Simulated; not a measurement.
# YAlSi: a stretch of c alone

An exercise on one series of results from a longer session: the logs are not shown, and one member is left open.

Program: an electronic-structure code. Level of theory: DFT PBEsol, scalar-relativistic, plane waves, PAW. These are calculated values, not measurements.

**Starting point**

It takes space group Cmcm (No. 63, orthorhombic). The conventional cell has a = 3.995 Å, b = 10.298 Å, c = 5.708 Å, α = 90.00°, β = 90.00°, γ = 90.00°. Y (site symmetry m2m) is surrounded by 5 Si at 2.92 to 3.02 Å and 4 Al at 3.17 Å. Al (site symmetry 2/m) has 4 Si at 2.66 Å and 2 Al at 2.85 Å as nearest neighbours. Si (site symmetry m2m) is surrounded by 4 Al at 2.66 Å and 5 Y at 2.92 to 3.02 Å.

Coordinates:

```
Y Al Si
1.0
     1.99738   -5.14915    0.00000
     1.99738    5.14915    0.00000
     0.00000    0.00000    5.70850
Y Al Si
2 2 2
Direct
  0.69420 0.30580 0.75000
  0.30580 0.69420 0.25000
  0.00000 0.00000 0.50000
  0.00000 0.00000 0.00000
  0.40080 0.59920 0.75000
  0.59920 0.40080 0.25000
```

Source of the structure: the Crystallography Open Database.

Set-up of the first run:

(A quick probe on a coarse mesh, which set the mesh and smearing, is not shown.)

input.yaml reads:

```yaml
crystal:
  lattice:
    - [1.99738, -5.14915, 0.0]
    - [1.99738, 5.14915, 0.0]
    - [0.0, 0.0, 5.7085]
  atoms:
    - { symbol: "Y", position: [0.6942, 0.3058, 0.75] }
    - { symbol: "Y", position: [0.3058, 0.6942, 0.25] }
    - { symbol: Al, position: [0.0, 0.0, 0.5] }
    - { symbol: Al, position: [0.0, 0.0, 0.0] }
    - { symbol: Si, position: [0.4008, 0.5992, 0.75] }
    - { symbol: Si, position: [0.5992, 0.4008, 0.25] }
basis:
  ecutwfc: 420
kpoints:
  mp_grid: { grid: [10, 10, 6] }
hamiltonian:
  xc: pbesol
scf:
  occupations: { method: gaussian, width: 0.1 }
output:
  forces: true
  stress: true
  eigenvalues: true
relax:
  adjacent_minimum: "off"
  f_tol: 0.005
  max_steps: 80
  cell: { stress_tol: 0.05 }
```

Launch:

```
$ dft run input.yaml --threads 1 --pin off --max-ram 2560MiB --backend cpu --events-out ev --progress --plain --runs-dir out
```

Among the steps run: The relaxation; Reference cell for the strains; Strain -2.0 %; The cell strained by +2.0 %; Strain -4.0 %; Strain +4.0 %; Strain -6.0 %; The cell strained by +6.0 %.

One table of the session follows, with a row left open; its other results are not shown here.

Lengths are those of the vectors of the cell that was run; stresses in GPa:

```
strain (%)  ΔE (meV/atom)  c (Å)
      -6.0           52.5  5.330
      -4.0              ?      ?
      -2.0            5.4  5.557
      +0.0            0.0  5.671
      +2.0            4.5  5.784
      +4.0           17.2  5.897
      +6.0           36.7  6.011
```

Estimate the missing values for strain (%) = -4.0.

Worked estimate for «ΔE (meV/atom)». A straight line through the neighbours (-6.0, 52.5) and (-2.0, 5.4) gives 52.5 + (5.4 − 52.5) × (-4.0 + 6.0) / (-2.0 + 6.0) = 28.9; a parabola fitted to 3 rows on both sides gives 22.9.

As computed: ΔE (meV/atom): 22.4; c (Å): 5.444. In «ΔE (meV/atom)» the line misses by +6.5 and the parabola by +0.5.

ΔE is over the unstrained cell. Stress in GPa, positive in compression, on the Cartesian axes of the input. 

Limits of these values: The start is a reported cell, which holds thermal expansion that this zero-temperature run lacks. Warnings in the runs' records: stress scf threshold loose.

Wall-clock times: PBEsol single point (2 runs, 6 to 12 atoms), 1.7 to 11 s each; PBEsol cell relaxation (6 atoms), 25 s; PBEsol relaxation (6 runs, 12 atoms), 35 to 55 s each. They ran on one thread of AMD EPYC 9R45 (Zen 5). Each time covers all that its run computed. The hosts were shared, so the times are rough. The program was a development build.
